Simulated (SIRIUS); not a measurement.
Th:

```xyz
1
Lattice="-2.0550 2.0550 2.0550 2.0550 -2.0550 2.0550 2.0550 2.0550 -2.0550" Properties=species:S:1:pos:R:3 pbc="T T T"
Th    0.0000    0.0000    0.0000
```

This isn't the form of Th at room conditions, which is fcc.

Base run:

- Program: SIRIUS 7.10.0
- Functional: PBEsol
- Potentials or basis: in-house norm-conserving actinide files, PBE (scalar relativistic)
- Cutoff: 960 eV
- Density cutoff: 3840 eV
- k mesh: 9 × 9 × 9
- Occupations: fermi-dirac, width 0.05 eV
- Spin: no spin polarisation
- Hubbard terms: Th f U = 8 eV

Its results: band gap on the k mesh none (metal or under the smearing width); pressure 1.2 GPa.

Q: The run is repeated on the same cell with these changes: hubbard terms from Th f U = 8 eV to Th f U = 2 eV. What comes out?

A: Band gap on the k mesh none (metal or under the smearing width); pressure -3.7 GPa.

Caveats: the potentials were made for another functional, which shifts forces and pressure; spin-orbit coupling is left out, which moves the levels of the heavy elements; U without spin polarisation on a metal has little footing; the U is typed as a test and isn't derived for this compound.

Of two timed runs behind this (PBEsol+U single point), the shorter took 44 s of wall time and the longer 59 s, on one thread of Arm Neoverse V1. The hosts were shared with other jobs.
